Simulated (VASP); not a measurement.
Crystal: TaSe2.

```
Ta Se
1.0
     3.50985    0.00000    0.00000
    -1.75492    3.03962    0.00000
     0.00000    0.00000    6.59960
Ta Se
1 2
Direct
  0.00000 0.00000 0.00000
  0.33333 0.66667 0.24661
  0.66667 0.33333 0.75339
```

The cell is a database's computed one.

- Program: VASP 6.6.1
- Task: relaxation of cell and atoms
- Functional: revPBE
- Dispersion: D4
- Potentials or basis: VASP PAW PBE potentials, release 64 (Ta_pv, Se)
- Cutoff: 600 eV
- k mesh: 9 × 9 × 4
- Occupations: fermi-dirac, width 0.05 eV
- Spin: no spin polarisation

At the start: pressure -1.1 GPa; volume 23.47 Å³/atom.

Q: Where does the relaxation end?

A: Over 14 steps the energy falls by 30.0 meV/atom and the volume is 21.09 Å³/atom (-10.1 %); space group P-3m1 (No. 164, to 0.05 Å).

Step by step:
```csv
step,energy change (eV),largest force (eV/Å),pressure (GPa),volume (Å³)
1,0.0000,0.3991,-1.07,70.41
2,-0.0253,0.3747,-0.17,68.81
3,-0.0345,0.3507,0.96,67.01
4,-0.0416,0.1222,-1.43,67.13
5,-0.0427,0.0061,-0.80,67.09
6,-0.0595,0.0281,-0.66,66.24
7,-0.0849,0.0665,-0.12,64.36
8,-0.0481,0.0824,2.24,60.51
9,-0.0880,0.1569,0.61,63.54
10,-0.0883,0.1581,0.77,63.17
11,-0.0766,0.3740,-2.23,63.49
12,-0.0896,0.0307,0.04,63.25
13,-0.0896,0.0281,0.03,63.25
14,-0.0900,0.0023,-0.02,63.28
```

Final structure:
```
Ta Se
1.0
     3.44237    0.00000    0.00000
    -1.72119    2.98118    0.00000
     0.00000    0.00000    6.16590
Ta Se
1 2
Direct
  0.00000 0.00000 0.00000
  0.33333 0.66667 0.27157
  0.66667 0.33333 0.72843
```

Caveat: the PAW data sets were made with another functional, which shifts forces and pressure a little.

Timing: the revPBE+D4 cell relaxation behind this (3 atoms in its input) needed 4.6 min of wall time on one MPI rank of AMD EPYC 9R45 (Zen 5). Launch command: `mpirun -np 1 vasp_std > vasp.out`. The host was shared with other jobs, which can slow a run.
